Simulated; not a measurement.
InGaAs2:

```xyz
4
Lattice="2.1144 1.2208 6.9005 -2.1144 1.2208 6.9005 0.0000 -2.4415 6.9005" Properties=species:S:1:pos:R:3 pbc="T T T"
In    0.0000    0.0000   12.9355
As    0.0000    0.0000   10.2598
As    0.0000    0.0000    0.0983
Ga    0.0000    0.0000    2.5833
```

The cell comes from a database or a generator and needn't be the stable form of this composition.

Base run:

```yaml
Program: an electronic-structure code
Functional: PBEsol
Potentials_or_basis: built-in PAW
Cutoff: 420 eV
Density_cutoff: 1680 eV
k_mesh: 7 × 7 × 7
Occupations: fermi-dirac, width 0.05 eV
Spin: no spin polarisation
```

Its results: band gap on the k mesh none (metal or under the smearing width); pressure -2.7 GPa; largest force 0.036 eV/Å.

Question: The run is repeated on the same cell with these changes: functional from PBEsol to LDA. What comes out?

Answer: Band gap on the k mesh none (metal or under the smearing width); pressure -4.3 GPa; largest force 0.024 eV/Å.

LDA binds more tightly than PBEsol, so the same cell stands under less pressure.

Caveats: the PAW data sets come from PBE, with cores solved anew for the run's functional, which leaves a small shift of forces and pressure.

Not every run made on this cell is shown here.

Wall-clock times with 4 atoms in the input: LDA band structure, 23 s on 2 threads of Intel Xeon Platinum 8259CL (Skylake/Cascade Lake); PBEsol band structure, 28 s on 2 threads of Arm Neoverse V2. Each time covers all that its run computed. The hosts were shared, and the program was a development build.
